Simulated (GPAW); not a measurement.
The system is GaAs.

```xyz
4
Lattice="3.9936 0.0000 0.0000 -1.9968 3.4586 0.0000 0.0000 0.0000 6.5861" Properties=species:S:1:pos:R:3 pbc="T T T"
As    1.9968    1.1529    5.7564
As    0.0000    2.3057    2.4633
Ga    1.9968    1.1529    3.2929
Ga    0.0000    2.3057    6.5860
```

Measurements of this composition are mostly on another form, of space group No. 216.

| Item | Value |
| --- | --- |
| Program | GPAW 26.7.0 |
| Task | relaxation of cell and atoms |
| Functional | M06-L |
| Potentials or basis | GPAW PAW data sets (gpaw-data 1.2.1) |
| Cutoff | 600 eV |
| Basis | pw |
| k mesh | 6 × 6 × 3 |
| Occupations | fermi-dirac, width 0.05 eV |
| Spin | no spin polarisation |

At the start: pressure 3.7 GPa; volume 22.74 Å³/atom.

Where does the relaxation end?

Over 5 steps the energy falls by 12.3 meV/atom and the volume is 23.84 Å³/atom (+4.8 %); space group P6_3mc (No. 186, to 0.05 Å).

Step by step:
| step | energy change (eV) | largest force (eV/Å) | pressure (GPa) | volume (Å³) |
| --- | --- | --- | --- | --- |
| 1 | 0.0000 | 0.0516 | 3.67 | 90.97 |
| 2 | -0.0112 | 0.0340 | 3.18 | 91.48 |
| 3 | -0.0487 | 0.0507 | 0.22 | 95.00 |
| 4 | -0.0491 | 0.0389 | 0.04 | 95.25 |
| 5 | -0.0492 | 0.0193 | -0.03 | 95.35 |

Final structure:
```cif
data_structure
_symmetry_space_group_name_H-M 'P 1'
_symmetry_Int_Tables_number 1
_cell_length_a 4.0556
_cell_length_b 4.0556
_cell_length_c 6.6936
_cell_angle_alpha 90.000
_cell_angle_beta 90.000
_cell_angle_gamma 120.000
_cell_volume 95.35
loop_
_atom_site_label
_atom_site_type_symbol
_atom_site_fract_x
_atom_site_fract_y
_atom_site_fract_z
_atom_site_occupancy
As1 As 0.66667 0.33333 0.87355 1
As2 As 0.33333 0.66667 0.37355 1
Ga1 Ga 0.66667 0.33333 0.50044 1
Ga2 Ga 0.33333 0.66667 0.00044 1
```

Caveat: the real-space grid changes only in steps as the cell moves; the PAW data sets were made with another functional, which shifts forces and pressure a little.

The M06-L cell relaxation behind this (4 atoms in its input) took 12 min of wall time on one thread of Arm Neoverse V2. The host was shared with other jobs, which can slow a run.
